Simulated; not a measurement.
**Sensitivity of the gradients in Yb4Cl6O to the input**

This input was run with an electronic-structure code:

```yaml
crystal:
  lattice:
    - [9.146, 0.0, 0.0]
    - [-4.573, 7.920668343, 0.0]
    - [0.0, 0.0, 6.894]
  atoms:
    - { symbol: Yb, position: [0.3333333333, 0.6666666667, 0.4333] }
    - { symbol: Yb, position: [0.6666666667, 0.3333333333, 0.9333] }
    - { symbol: Yb, position: [0.19665, 0.80335, 0.0] }
    - { symbol: Yb, position: [0.3933, 0.19665, 0.5] }
    - { symbol: Yb, position: [0.19665, 0.3933, 0.0] }
    - { symbol: Yb, position: [0.80335, 0.19665, 0.5] }
    - { symbol: Yb, position: [0.6067, 0.80335, 0.0] }
    - { symbol: Yb, position: [0.80335, 0.6067, 0.5] }
    - { symbol: Cl, position: [0.466, 0.534, 0.7117] }
    - { symbol: Cl, position: [0.932, 0.466, 0.2117] }
    - { symbol: Cl, position: [0.466, 0.932, 0.7117] }
    - { symbol: Cl, position: [0.534, 0.466, 0.2117] }
    - { symbol: Cl, position: [0.068, 0.534, 0.7117] }
    - { symbol: Cl, position: [0.534, 0.068, 0.2117] }
    - { symbol: Cl, position: [0.138, 0.862, 0.3885] }
    - { symbol: Cl, position: [0.276, 0.138, 0.8885] }
    - { symbol: Cl, position: [0.138, 0.276, 0.3885] }
    - { symbol: Cl, position: [0.862, 0.138, 0.8885] }
    - { symbol: Cl, position: [0.724, 0.862, 0.3885] }
    - { symbol: Cl, position: [0.862, 0.724, 0.8885] }
    - { symbol: O, position: [0.3333333333, 0.6666666667, 0.1076] }
    - { symbol: O, position: [0.6666666667, 0.3333333333, 0.6076] }
kpoints:
  mp_grid: { grid: [1, 1, 1] }
scf:
  occupations: { method: fermi_dirac, width: 0.02 }
hamiltonian:
  xc: pbe
  pseudopotentials: { kind: paw }
output:
  forces: true
  stress: true
  populations: true
  efg:
    quadrupole_moments_barn: { Yb: 2.8, Cl: -0.08112, O: -0.02558 }
    contact_densities: true
```

It converged. Of its output the block on the nuclei alone is shown, without the SCF iterations, energies, forces and stress (one atom of each set):

```
--- PAW observables at the nuclei: V_zz in 10²¹ V/m², potentials from the cell's mean, atoms counted from 1 ---
  atom   1  Yb V_zz =   -27.702231   η = 0.0000   by run symmetry: allowed   C_q = -1875.5435 MHz
            electrostatic potential = -13559.015752 V   contact ρ = 6428833.734007 e/Å³
  atom   3  Yb V_zz =   -20.960333   η = 0.2477   by run symmetry: allowed   C_q = -1419.0921 MHz
            electrostatic potential = -13559.044011 V   contact ρ = 6428835.064485 e/Å³
  atom   9  Cl V_zz =    +1.950477   η = 0.1595   by run symmetry: allowed   C_q = -3.8258 MHz
            electrostatic potential = -1777.870882 V   contact ρ = 24093.729401 e/Å³
  atom  15  Cl V_zz =    -2.008944   η = 0.3416   by run symmetry: allowed   C_q = +3.9405 MHz
            electrostatic potential = -1778.040858 V   contact ρ = 24093.858725 e/Å³
  atom  21  O  V_zz =    +0.219541   η = 0.0000   by run symmetry: allowed   C_q = -0.1358 MHz
            electrostatic potential = -624.649987 V   contact ρ = 2156.802461 e/Å³
```

(1) Can these gradients be trusted, and how do they compare with a run on standard settings?

## Answers

(1) Not as converged values. Against the standard input the change is `kpoints.mp_grid.grid`: [3, 3, 3] → [1, 1, 1]. A site carries the number of its first atom; V_zz in 10²¹ V/m².

```csv
site,V_zz standard,η standard,V_zz here,η here
Yb1,-29.3,0.00,-27.7,0.00
Yb3,-22.0,0.14,-21.0,0.25
Cl9,2.25,0.02,1.95,0.16
Cl15,-2.30,0.05,-2.01,0.34
O,0.25,0.00,0.22,0.00
```

The largest change of V_zz is on Yb1, from -29.3 to -27.7. In per cent, |V_zz| changes by -5 on Yb, -14 to -13 on Cl (all sites that start above 0.5). Where |V_zz| stays above 0.1, η moves most on Cl15, from 0.05 to 0.34. At these positions the changed run has forces up to 0.4 eV/Å, so its atoms aren't at their own equilibrium. SCF iterations: 12 and 11. In the changed run the k-mesh is coarser than the standard one, so its values aren't converged ones.

On the reference run: The values hang on the deposited positions: relaxing the atoms moves V_zz on O from 0.25 to 0.16. Without spin–orbit coupling the gradients at and beside Yb can be off by some per cent, at some sites by more. With a gap of 0.5 eV on this mesh, small gradients can still move by 0.1 × 10²¹ V/m² or more as the k-mesh gets denser.

Cost: 3 timed runs behind this (inputs of 22 atoms) took 8.6 s to 2.6 min of wall time each, on one thread of Intel Xeon 6975P-C (Granite Rapids). Launch command: `dft run input.yaml --threads 1 --pin off --max-ram 3072MiB --backend cpu --events-out ev --progress --plain --runs-dir out`. The hosts were shared with other jobs. The program was a development build.
